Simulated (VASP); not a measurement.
# ZnGeN2 (Pna2_1) in VASP: a series of runs

The runs below take ZnGeN2 through relaxation of cell and atoms, with PBE.

Everything below comes from runs of VASP 6.6.1. Logs are shortened: lines on timing, memory, paths and dates and some standing lists are left out, and cuts for length are marked.

## 1. The structure

Symmetry: Pna2_1, No. 33, orthorhombic system. Conventional cell: a = 5.454 Å, b = 6.441 Å, c = 5.194 Å, α = 90.00°, β = 90.00°, γ = 90.00°. Zn (site symmetry 1) has 4 N at 2.00 to 2.03 Å as nearest neighbours. Ge (site symmetry 1) has 4 N at 1.86 to 1.90 Å as nearest neighbours. Around N (site symmetry 1) lie 2 Ge at 1.89 to 1.90 Å and 2 Zn at 2.02 to 2.03 Å. N (site symmetry 1) is surrounded by 2 Ge at 1.86 to 1.89 Å and 2 Zn at 2.00 to 2.03 Å.

## 2. Relaxation of cell and atoms, PBE

Input file INCAR:

```
SYSTEM = ZnGeN2
PREC = Accurate ; ENCUT = 600
EDIFF = 1E-6 ; ISMEAR = 0
SIGMA = 0.03 ; LREAL = .FALSE.
LASPH = .TRUE. ; NELM = 80
ALGO = Normal ; ISIF = 3
LWAVE = .FALSE. ; LCHARG = .FALSE.
GGA = PE ; IBRION = 2
NSW = 90 ; EDIFFG = -0.01
LUSENCCL = .FALSE.
```

Input file KPOINTS:

```
regular mesh
0
G
  6 4 6
  0 0 0
```

Input file POSCAR:

```
ZnGeN2
1.0
    5.4540000000      0.0000000000      0.0000000000
    0.0000000000      6.4410000000      0.0000000000
    0.0000000000      0.0000000000      5.1940000000
Zn Ge N
4 4 8
Direct
    0.0830000000      0.6200000000      0.0000000000
    0.9170000000      0.3800000000      0.5000000000
    0.4170000000      0.1200000000      0.5000000000
    0.5830000000      0.8800000000      0.0000000000
    0.0830000000      0.1250000000      0.0000000000
    0.9170000000      0.8750000000      0.5000000000
    0.4170000000      0.6250000000      0.5000000000
    0.5830000000      0.3750000000      0.0000000000
    0.0700000000      0.1150000000      0.3650000000
    0.9300000000      0.8850000000      0.8650000000
    0.4300000000      0.6150000000      0.8650000000
    0.5700000000      0.3850000000      0.3650000000
    0.0950000000      0.6400000000      0.3850000000
    0.9050000000      0.3600000000      0.8850000000
    0.4050000000      0.1400000000      0.8850000000
    0.5950000000      0.8600000000      0.3850000000
```

Potentials or basis: VASP PAW PBE potentials, release 64 (Zn, Ge_d, N).

The run is started by

```bash
cat potpaw_PBE.64/Zn/POTCAR potpaw_PBE.64/Ge_d/POTCAR potpaw_PBE.64/N/POTCAR > POTCAR
mpirun -np 1 vasp_std > vasp.out
```

OUTCAR:

```text
SYSTEM = ZnGeN2
   PREC = Accurate
   ENCUT = 600
   EDIFF = 1E-6
   ISMEAR = 0
   LREAL = .FALSE.
   LASPH = .TRUE.
   NELM = 80
   ISIF = 3
   GGA = PE
   IBRION = 2
   NSW = 90
   EDIFFG = -0.01

 ion  position               nearest neighbor table
   1  0.083  0.620  0.000-  13 2.00  11 2.02  10 2.03  14 2.03
   2  0.917  0.380  0.500-  14 2.00  12 2.02   9 2.03  13 2.03
   3  0.417  0.120  0.500-  15 2.00   9 2.02  12 2.03  16 2.03
   4  0.583  0.880  0.000-  16 2.00  10 2.02  11 2.03  15 2.03
   5  0.083  0.125  0.000-  15 1.86  10 1.89  14 1.89   9 1.90
   6  0.917  0.875  0.500-  16 1.86   9 1.89  13 1.89  10 1.90
[... 8 lines left out ...]
  15  0.405  0.140  0.885-   5 1.86   8 1.89   3 2.00   4 2.03
  16  0.595  0.860  0.385-   6 1.86   7 1.89   4 2.00   3 2.03

  LATTYP: Found a simple orthorhombic cell.
 ALAT       =     5.1940000000
 B/A-ratio  =     1.0500577590
 C/A-ratio  =     1.2400847131

  Lattice vectors:

 A1 = (   0.0000000000,   0.0000000000,   5.1940000000)
 A2 = (   5.4540000000,   0.0000000000,   0.0000000000)
 A3 = (   0.0000000000,   6.4410000000,   0.0000000000)

Analysis of symmetry for initial positions (statically):
=====================================================================
 Subroutine PRICEL returns:
 Original cell was already a primitive cell.

 Routine SETGRP: Setting up the symmetry group for a
 simple orthorhombic supercell.

 Subroutine GETGRP returns: Found  4 space group operations
 (whereof  1 operations were pure point group operations)
 out of a pool of  8 trial point group operations.

The static configuration has the point symmetry C_1 .
 The point group associated with its full space group is C_2v.

Analysis of symmetry for dynamics (positions and initial velocities):
=====================================================================
 Subroutine PRICEL returns:
 Original cell was already a primitive cell.

 Routine SETGRP: Setting up the symmetry group for a
 simple orthorhombic supercell.

 Subroutine GETGRP returns: Found  4 space group operations
 (whereof  1 operations were pure point group operations)
 out of a pool of  8 trial point group operations.

The dynamic configuration has the point symmetry C_1 .
 The point group associated with its full space group is C_2v.

 Subroutine INISYM returns: Found  4 space group operations
 (whereof  1 operations are pure point group operations),
 and found     1 'primitive' translations

----------------------------------------------------------------------------------------

                                     Primitive cell

  volume of cell :     182.4611

  direct lattice vectors                    reciprocal lattice vectors
     5.454000000  0.000000000  0.000000000     0.183351669  0.000000000  0.000000000
     0.000000000  6.441000000  0.000000000     0.000000000  0.155255395  0.000000000
     0.000000000  0.000000000  5.194000000     0.000000000  0.000000000  0.192529842

  length of vectors
     5.454000000  6.441000000  5.194000000     0.183351669  0.155255395  0.192529842

  position of ions in fractional coordinates (direct lattice)
     0.083000000  0.620000000  0.000000000
     0.917000000  0.380000000  0.500000000
     0.417000000  0.120000000  0.500000000
     0.583000000  0.880000000  0.000000000
     0.083000000  0.125000000  0.000000000
     0.917000000  0.875000000  0.500000000
[... 8 lines left out ...]
     0.405000000  0.140000000  0.885000000
     0.595000000  0.860000000  0.385000000

  ion indices of the primitive-cell ions
   primitive index   ion index
                 1           1
                 2           2
                 3           3
                 4           4
                 5           5
                 6           6
[... 8 lines left out ...]
                15          15
                16          16

----------------------------------------------------------------------------------------

 KPOINTS: regular mesh

Automatic generation of k-mesh.
 Grid dimensions read from file:
 generate k-points for:    6    4    6

 Generating k-lattice:

  Cartesian coordinates                     Fractional coordinates (reciprocal lattice)
     0.030558611  0.000000000  0.000000000     0.166666667  0.000000000  0.000000000
     0.000000000  0.038813849  0.000000000     0.000000000  0.250000000  0.000000000
     0.000000000  0.000000000  0.032088307     0.000000000  0.000000000  0.166666667

  Length of vectors
     0.030558611  0.038813849  0.032088307

  Shift w.r.t. Gamma in fractional coordinates (k-lattice)
     0.000000000  0.000000000  0.000000000

 Subroutine IBZKPT returns following result:
 ===========================================

 Found     48 irreducible k-points:

 Following reciprocal coordinates:
            Coordinates               Weight
  0.000000  0.000000  0.000000      1.000000
  0.166667  0.000000  0.000000      2.000000
  0.333333  0.000000  0.000000      2.000000
[... 25 lines left out ...]
   EDIFF  = 0.1E-05   stopping-criterion for ELM
   LREAL  =      F    real-space projection
   EDIFFG = -.1E-01   stopping-criterion for IOM
   NSW    =     90    number of steps for IOM
   IBRION =      2    ionic relax: 0-MD 1-quasi-New 2-CG
   NFREE  =      1    steps in history (QN), initial steepest desc. (CG)
   ISIF   =      3    stress and relaxation
   ISYM   =      2    0-nonsym 1-usesym 2-fastsym
   POTIM  = 0.5000    time-step for ionic-motion
   TEBEG  =    0.0;   TEEND  =   0.0 temperature during run
   PSTRESS=    0.0 pullay stress
   NELECT =     144.0000    total number of electrons
   NUPDOWN=      -1.0000    fix difference up-down
   EMIN   =  10.00;   EMAX   =-10.00  energy-range for DOS
   EFERMI =   0.00;   METHOD = LEGACY
   ISMEAR =     0;   SIGMA  =   0.03  broadening in eV -4-tet -1-fermi 0-gaus
   EFERMI_NEDOS =   21; number of points for ismear=-14 and -15
   IALGO  =     38    algorithm
   IMIX   =      4    mixing-type and parameters
     AMIX     =   0.40;   BMIX     =  1.00
     AMIX_MAG =   1.60;   BMIX_MAG =  1.00
  volume/ion in A,a.u.               =      11.40        76.96
  Fermi-wavevector in a.u.,A,eV,Ry     =   1.512884  2.858936 31.141246  2.288817
  Thomas-Fermi vector in A             =   2.622749
   LORBIT       =      0    0 simple, 1 ext, 2 COOP (PROOUT), +10 PAW based schemes
   GGA     = PE    functional components
   LHFCALC =     F    Hartree Fock is set to
   AEXX    =    0.0000 exact exchange contribution
   IVDW    =     0    specifies the selected vdW correction
   LEPSILON=     F    determine dielectric tensor
   LRPA    =     F    only Hartree local field effects (RPA)
 conjugate gradient relaxation of ions
 non-spin polarized calculation
 Gauss-broadening in eV      SIGMA  =   0.03
  energy-cutoff  :      600.00
  volume of cell :      182.46
 maximum number of plane-waves:      6126
 NGX is ok and might be reduce to    48
   NGX = 21   NGY = 25   NGZ = 21

--------------------------------------- Ionic step        1  -------------------------------------------

 number of electron     144.0000010 magnetization

 Free energy of the ion-electron system (eV)
  ---------------------------------------------------
  ext. energy  EPLUGINS =         0.00000000
  ---------------------------------------------------
  free energy    TOTEN  =       -91.96467258 eV

  energy without entropy =      -91.96467258  energy(sigma->0) =      -91.96467258

------------------------ aborting loop because EDIFF is reached ----------------------------------------

  FORCE on cell =-STRESS in cart. coord.  units (eV):
  Direction    XX          YY          ZZ          XY          YZ          ZX
  --------------------------------------------------------------------------------------
  -------------------------------------------------------------------------------------
  Total        6.7234531      3.0034251      4.8458331      0.0000000      0.0000000      0.0000000
  in kB       59.0381291     26.3728464     42.5508912      0.0000000      0.0000000      0.0000000
  external PRESSURE =      42.6539556 kB  Pullay stress =       0.0000000 kB
[... 131 lines left out ...]
  FREE ENERGIE OF THE ION-ELECTRON SYSTEM (eV)
  ---------------------------------------------------
  free  energy   TOTEN  =       -92.1337094495 eV

  energy  without entropy=      -92.1337094495  energy(sigma->0) =      -92.13370945

[... ionic steps 4 to 11 ...]

--------------------------------------- Ionic step       12  -------------------------------------------

 number of electron     144.0000016 magnetization

------------------------ aborting loop because EDIFF is reached ----------------------------------------
[... 95 lines left out ...]
--------------------------------------- Ionic step       14  -------------------------------------------

 number of electron     144.0000016 magnetization

 Free energy of the ion-electron system (eV)
  ---------------------------------------------------
  ext. energy  EPLUGINS =         0.00000000
  ---------------------------------------------------
  free energy    TOTEN  =       -92.18754782 eV

  energy without entropy =      -92.18754782  energy(sigma->0) =      -92.18754782

 E-fermi :   4.2352     XC(G=0): -11.4296

 val. band max:        4.0735673192   @ k =   0.0000   0.0000   0.0000
 cond. band min:       5.7510010140   @ k =   0.0000   0.0000   0.0000
 fundamental gap:      1.6774336949
 Fermi energy:         4.2352425922

 k-point     1 :       0.0000    0.0000    0.0000
  band No.  band energies     occupation
      1     -19.8784      2.00000
      2     -19.8769      2.00000
      3     -19.8676      2.00000
      4     -19.8587      2.00000
      5     -19.8574      2.00000
      6     -19.8280      2.00000
[... 2077 lines left out ...]
     83      10.9208      0.00000
     84      10.9765      0.00000

 [... further k-points ...]

 [bands above 84 left out]

------------------------ aborting loop because EDIFF is reached ----------------------------------------

  FORCE on cell =-STRESS in cart. coord.  units (eV):
  Direction    XX          YY          ZZ          XY          YZ          ZX
  --------------------------------------------------------------------------------------
  -------------------------------------------------------------------------------------
  Total       -0.0791534     -0.0740757     -0.0762231      0.0000000      0.0000000      0.0000000
  in kB       -0.6751738     -0.6318618     -0.6501787      0.0000000      0.0000000      0.0000000
  external PRESSURE =      -0.6524048 kB  Pullay stress =       0.0000000 kB
[... 31 lines left out ...]
  FREE ENERGIE OF THE ION-ELECTRON SYSTEM (eV)
  ---------------------------------------------------
  free  energy   TOTEN  =       -92.1875478247 eV

  energy  without entropy=      -92.1875478247  energy(sigma->0) =      -92.18754782

 reached required accuracy - stopping structural energy minimisation
```

Wall time 54 min (1 × NVIDIA H100 80GB with 1 thread of AMD EPYC 7R13 (Zen 3), shared host); peak memory 1.8 GiB.

What came out:

```yaml
Free_energy: -92.1875 eV
Relaxed_volume: 11.74 Å³/atom
Relaxed_cell: a = 5.509 Å, b = 6.496 Å, c = 5.249 Å, α = 90.00°, β = 90.00°, γ = 90.00°
Space_group_after_relaxing_to_0.05_Å: Pna2_1 (No. 33)
Energy_gained_by_relaxing: 13.9 meV/atom
Ionic_steps: 14
Pressure_after_relaxing: -0.1 GPa
Largest_force_after_relaxing: 0.008 eV/Å
Band_gap_on_the_k_mesh: 1.68 eV, direct
```

Forces on the atoms (eV/Å):
```
Zn   0.002  0.002  0.002
Zn  -0.002 -0.002  0.002
Zn  -0.002  0.002  0.002
Zn   0.002 -0.002  0.002
Ge   0.007 -0.001 -0.002
Ge  -0.007  0.001 -0.002
Ge  -0.007 -0.001 -0.002
Ge   0.007  0.001 -0.002
N    0.007 -0.002 -0.002
N   -0.007  0.002 -0.002
N   -0.007 -0.002 -0.002
N    0.007  0.002 -0.002
N    0.004  0.003  0.003
N   -0.004 -0.003  0.003
N   -0.004  0.003  0.003
N    0.004 -0.003  0.003
```

The path:
| step | energy change (eV) | largest force (eV/Å) | pressure (GPa) | volume (Å³) |
| --- | --- | --- | --- | --- |
| 1 | 0.0000 | 0.7369 | 4.27 | 182.46 |
| 2 | -0.1466 | 0.5305 | -2.62 | 190.59 |
| 3 | -0.1690 | 0.4479 | -0.99 | 188.33 |
| 4 | -0.2122 | 0.1348 | -0.18 | 187.87 |
| 5 | -0.2130 | 0.1586 | -0.03 | 187.80 |
| 6 | -0.2189 | 0.0902 | 0.08 | 187.69 |
| 7 | -0.2208 | 0.1228 | 0.18 | 187.59 |
| 8 | -0.2220 | 0.0517 | -0.16 | 187.95 |
| 9 | -0.2225 | 0.0187 | 0.04 | 187.83 |
| 10 | -0.2225 | 0.0194 | -0.06 | 187.84 |
| 11 | -0.2228 | 0.0210 | 0.06 | 187.76 |
| 12 | -0.2228 | 0.0207 | 0.06 | 187.75 |
| 13 | -0.2229 | 0.0102 | -0.11 | 187.85 |
| 14 | -0.2229 | 0.0079 | -0.07 | 187.83 |

Final structure:
```xyz
16
Lattice="5.5093 0.0000 0.0000 0.0000 6.4957 0.0000 0.0000 0.0000 5.2486" Properties=species:S:1:pos:R:3 pbc="T T T"
Zn    0.4642    4.0574    5.2449
Zn    5.0451    2.4383    2.6206
Zn    2.2904    0.8095    2.6206
Zn    3.2188    5.6862    5.2449
Ge    0.4204    0.8151    5.2485
Ge    5.0889    5.6806    2.6241
Ge    2.3343    4.0629    2.6241
Ge    3.1750    2.4328    5.2485
N     0.3626    0.7157    1.8825
N     5.1467    5.7800    4.5068
N     2.3921    3.9635    4.5068
N     3.1172    2.5321    1.8825
N     0.5405    4.1582    2.0579
N     4.9688    2.3375    4.6822
N     2.2142    0.9103    4.6822
N     3.2951    5.5853    2.0579
```

PBE gaps usually lie below the measured ones, often by a third to a half. Zero-point motion and thermal expansion aren't in these numbers.

## 3. Relaxation of cell and atoms, PBE

This run uses another cell than the first one, of 11.74 Å³/atom, 1.029 times its volume.

Input file INCAR:

```
SYSTEM = ZnGeN2
PREC = Accurate ; ENCUT = 600
EDIFF = 1E-7 ; ISMEAR = 0
SIGMA = 0.03 ; LREAL = .FALSE.
LASPH = .TRUE. ; NELM = 80
ALGO = Normal ; ISIF = 3
LWAVE = .FALSE. ; LCHARG = .FALSE.
GGA = PE ; IBRION = 2
NSW = 90 ; EDIFFG = -0.005
LUSENCCL = .FALSE.
```

KPOINTS is that of step 2.

Input file POSCAR:

```
ZnGeN2                                  
1.0
    5.5092676859      0.0000000000      0.0000000000
    0.0000000000      6.4956840208      0.0000000000
    0.0000000000      0.0000000000      5.2486264775
  Zn              Ge              N             
     4     4     8
Direct
     0.0842590908964831    0.6246232648249828    0.9992920113996573
     0.9157409091035170    0.3753767351750175    0.4992920113996573
     0.4157409091035169    0.1246232648249825    0.4992920113996573
     0.5842590908964830    0.8753767351750172    0.9992920113996573
     0.0763020335502303    0.1254805679299012    0.9999667897461519
     0.9236979664497698    0.8745194320700986    0.4999667897461521
     0.4236979664497697    0.6254805679299014    0.4999667897461521
     0.5763020335502302    0.3745194320700989    0.9999667897461519
     0.0658089686310391    0.1101819192148800    0.3586642588200047
     0.9341910313689609    0.8898180807851200    0.8586642588200047
     0.4341910313689611    0.6101819192148800    0.8586642588200047
     0.5658089686310391    0.3898180807851200    0.3586642588200047
     0.0981038976096302    0.6401464692796339    0.3920769400341858
     0.9018961023903697    0.3598535307203660    0.8920769400341858
     0.4018961023903697    0.1401464692796341    0.8920769400341858
     0.5981038976096303    0.8598535307203661    0.3920769400341858
```

Potentials or basis: VASP PAW PBE potentials, release 64 (Zn, Ge_d, N).

The run is started by

```bash
cat potpaw_PBE.64/Zn/POTCAR potpaw_PBE.64/Ge_d/POTCAR potpaw_PBE.64/N/POTCAR > POTCAR
mpirun -np 1 vasp_std > vasp.out
```

Run time: 37 min. Hardware: 1 × NVIDIA H100 80GB with 1 thread of AMD EPYC 7R13 (Zen 3), shared host; peak memory 1.8 GiB.

It converged, with:

* Free energy: -92.1948 eV
* Relaxed volume: 11.73 Å³/atom
* Relaxed cell: a = 5.509 Å, b = 6.495 Å, c = 5.248 Å, α = 90.00°, β = 90.00°, γ = 90.00°
* Space group after relaxing (to 0.05 Å): Pna2_1 (No. 33)
* Energy gained by relaxing: 0.0 meV/atom
* Ionic steps: 6
* Pressure after relaxing: 0.0 GPa
* Largest force after relaxing: 0.003 eV/Å
* Band gap on the k mesh: 1.68 eV, direct

Forces on the atoms (eV/Å):
```
Zn   0.000  0.001  0.001
Zn   0.000 -0.001  0.001
Zn   0.000  0.001  0.001
Zn   0.000 -0.001  0.001
Ge   0.001 -0.001 -0.001
Ge  -0.001  0.001 -0.001
Ge  -0.001 -0.001 -0.001
Ge   0.001  0.001 -0.001
N    0.003 -0.001  0.000
N   -0.003  0.001  0.000
N   -0.003 -0.001  0.000
N    0.003  0.001  0.000
N   -0.001  0.000  0.000
N    0.001  0.000  0.000
N    0.001  0.000  0.000
N   -0.001  0.000  0.000
```

Final structure:
```yaml
crystal:
  lattice:
    - [5.50866, 0.00000, 0.00000]
    - [0.00000, 6.49460, 0.00000]
    - [0.00000, 0.00000, 5.24783]
  atoms:
    - { symbol: Zn, position: [0.08428, 0.62464, 0.99931] }
    - { symbol: Zn, position: [0.91572, 0.37536, 0.49931] }
    - { symbol: Zn, position: [0.41572, 0.12464, 0.49931] }
    - { symbol: Zn, position: [0.58428, 0.87536, 0.99931] }
    - { symbol: Ge, position: [0.07635, 0.12547, 0.99994] }
    - { symbol: Ge, position: [0.92365, 0.87453, 0.49994] }
    - { symbol: Ge, position: [0.42365, 0.62547, 0.49994] }
    - { symbol: Ge, position: [0.57635, 0.37453, 0.99994] }
    - { symbol: N, position: [0.06589, 0.11017, 0.35865] }
    - { symbol: N, position: [0.93411, 0.88983, 0.85865] }
    - { symbol: N, position: [0.43411, 0.61017, 0.85865] }
    - { symbol: N, position: [0.56589, 0.38983, 0.35865] }
    - { symbol: N, position: [0.09812, 0.64017, 0.39210] }
    - { symbol: N, position: [0.90188, 0.35983, 0.89210] }
    - { symbol: N, position: [0.40188, 0.14017, 0.89210] }
    - { symbol: N, position: [0.59812, 0.85983, 0.39210] }
```

Levels at points of the mesh, in eV from the valence-band top:
```csv
k point,band 68,band 69,band 70,band 71,band 72,band 73,band 74,band 75,band 76,band 77
"(0.00, 0.00, 0.00)",-0.65,-0.48,-0.09,-0.06,0.00,1.68,4.09,5.01,5.09,5.69
"(0.50, 0.00, 0.00)",-0.86,-0.52,-0.52,-0.27,-0.27,3.98,3.98,4.74,4.74,5.27
"(0.00, 0.50, 0.00)",-1.30,-0.61,-0.61,-0.38,-0.38,3.72,3.72,5.23,5.23,5.82
"(0.50, 0.50, 0.00)",-1.13,-0.71,-0.71,-0.67,-0.67,4.58,4.58,5.08,5.08,5.91
"(0.00, 0.00, 0.50)",-0.84,-0.41,-0.41,-0.35,-0.35,3.84,3.84,4.28,4.28,5.54
"(0.50, 0.00, 0.50)",-1.29,-0.70,-0.70,-0.70,-0.70,4.23,4.23,4.23,4.23,5.15
"(0.00, 0.50, 0.50)",-1.14,-0.87,-0.87,-0.47,-0.47,4.66,4.66,5.14,5.14,5.70
"(0.50, 0.50, 0.50)",-1.25,-0.91,-0.91,-0.77,-0.77,4.75,4.75,5.05,5.05,5.35
```
